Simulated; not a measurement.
## Polymorphs of ScRu2

All numbers below come from DFT PBE, scalar-relativistic, plane waves, PAW. Settings: cutoff 420 eV, Γ-centred meshes no coarser than 0.19 Å⁻¹ for metals and 0.3 Å⁻¹ for insulators (2π included), Gaussian smearing.

Temperature and zero-point effects are left out. Larger cells and other orderings weren't all tried, so the list isn't exhaustive. The k mesh leaves about 4 meV/atom of noise in metals. No run is spin-polarised.

```csv
#,started from,space group,atoms,V (Å³/atom),ΔE (meV/atom),gap on mesh (eV)
1,database cell,P6_3/mmc (No. 194),12,16.4,0,0.00
2,sites of a reported ThCu2 cell,P6/mmm (No. 191),3,16.2,285,0.00
```

The lowest structure: Space group P6_3/mmc (No. 194), hexagonal, a = 5.131 Å, c = 8.624 Å. Around Sc lie 12 Ru at 3.01–3.09 Å and 4 Sc at 3.14–3.19 Å; around Ru on Wyckoff site h (6 atoms of the primitive cell) lie 2 Ru at 2.48 Å, 4 Ru at 2.64–2.65 Å and 6 Sc at 3.01–3.09 Å; around Ru on Wyckoff site a (2 atoms of the primitive cell) lie 6 Ru at 2.64 Å and 6 Sc at 3.02 Å. Its energy against the elements is -0.37 eV/atom. Formation energies are uncorrected and refer to the lowest elemental structures computed at the same level.

Space group P6_3/mmc (No. 194). a = 5.131 Å, b = 5.131 Å, c = 8.624 Å, α = 90.00°, β = 90.00°, γ = 120.00°
```tsv
atom	site	symmetry	x	y	z
Sc	4f	3m.	0.3333	0.6667	0.4321
Ru	6h	mm2	0.1720	0.3440	0.7500
Ru	2a	-3m.	0.0000	0.0000	0.0000
```

The second: Space group P6/mmm (No. 191), hexagonal, a = 4.403 Å, c = 2.897 Å. Sc has 2 Sc at 2.90 Å and 12 Ru at 2.93 Å; around Ru lie 3 Ru at 2.54 Å, 2 Ru at 2.90 Å and 6 Sc at 2.93 Å.

Cost: 6 of the runs behind this (inputs of 2 to 12 atoms) needed 5.1 s to 7.1 min of wall time each (median 23 s), on 1 to 4 threads of Arm Neoverse V1 or Intel Xeon 6975P-C (Granite Rapids), where recorded. Launch command of the longest: `dft run input.yaml --threads 1 --pin off --max-ram 2560MiB --backend cpu --events-out ev --progress --plain --runs-dir out`. Some hosts were shared, and the program was a development build.
